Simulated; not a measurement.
## SnPt3

The computed numbers are results of r²SCAN, scalar-relativistic (no spin polarisation) in a plane-wave PAW code at 500 eV, 8×8×8 k-mesh, Gaussian smearing of 0.05 eV. The datasets are the program's generated set soft_2.

```
Sn Pt
1.0
     4.02537    0.00000    0.00000
     0.00000    4.02537    0.00000
     0.00000    0.00000    4.02537
Sn Pt
1 3
Direct
  0.00000 0.00000 0.00000
  0.00000 0.50000 0.50000
  0.50000 0.00000 0.50000
  0.50000 0.50000 0.00000
```

The chain of runs began from a cell as deposited in COD, expanded in volume.

The cell has space group Pm-3m (read at 0.01 Å). In it the stress is -0.03, -0.03, -0.03, 0.00, 0.00, 0.00 GPa and the largest force component 0.000 eV/Å. Each change below starts from this cell, without further relaxation. Stress is in GPa, positive in compression, in the order xx, yy, zz, yz, xz, xy; energies are counted from the cell above and are free energies with the smearing's entropy, which match forces and stress in a metal.

Task: What happens when atom 3 (Pt) is moved by 0.12 Å along z?

Result: The energy changes by 54.1 meV per cell, and the force on it along the shift is -0.915 eV/Å (−F/u = 7.63 eV/Å²). Stress: 0.38, 0.94, 0.93, 0.00, 0.00, 0.00.
```
atom  Fx (eV/Å)     Fy      Fz
 Sn1      0.000  0.000   0.429
 Pt2      0.000  0.000  -0.220
 Pt3      0.000  0.000  -0.915
 Pt4      0.000  0.000   0.707
```
In a harmonic crystal the energy would rise by −½F·u = ½ × 7.63 × 0.12² eV = 54.9 meV, which matches.

Task: A single strain component, atoms carried along, gave the stress -8.28, -4.77, -4.77, 0.00, 0.00, 0.00. Which component, and about how large?

Result: An engineering strain of 3 % in xx; the energy changes by 52.8 meV per cell.

Task: All atoms and the cell are disturbed at random:
```xyz
4
Lattice="4.0177 0.0116 -0.0030 0.0116 4.0225 0.0492 -0.0030 0.0492 4.0329" Properties=species:S:1:pos:R:3 pbc="T T T"
Sn   -0.1047   -0.0326   -0.1948
Pt    0.0586    2.0566    2.1986
Pt    1.9152    0.0930    1.9361
Pt    2.1572    1.9663    0.1393
```
Give the energy change, the stress and the forces.

Result: 431.1 meV per cell; stress 3.43, 10.64, 6.42, -3.24, -3.22, -0.44 GPa.
| atom | Fx (eV/Å) | Fy | Fz |
| --- | --- | --- | --- |
| Sn1 | 0.637 | -0.159 | 1.326 |
| Pt2 | 0.022 | 0.294 | -1.309 |
| Pt3 | 0.292 | -1.130 | 0.461 |
| Pt4 | -0.951 | 0.995 | -0.479 |

For elements this heavy, spin–orbit coupling would shift levels and gaps; it isn't included here.

Time and hardware: 4 timed runs behind this (r2SCAN single point; inputs of 4 atoms) took 2.4 to 13 s of wall time each, on 4 threads of AMD EPYC 9R45 (Zen 5). Launch command: `dft run input.yaml --threads 4 --pin off --max-ram 7168MiB --backend cpu --events-out ev --progress --plain --runs-dir out`. The hosts were shared, so the times are rough. The program was a development build.
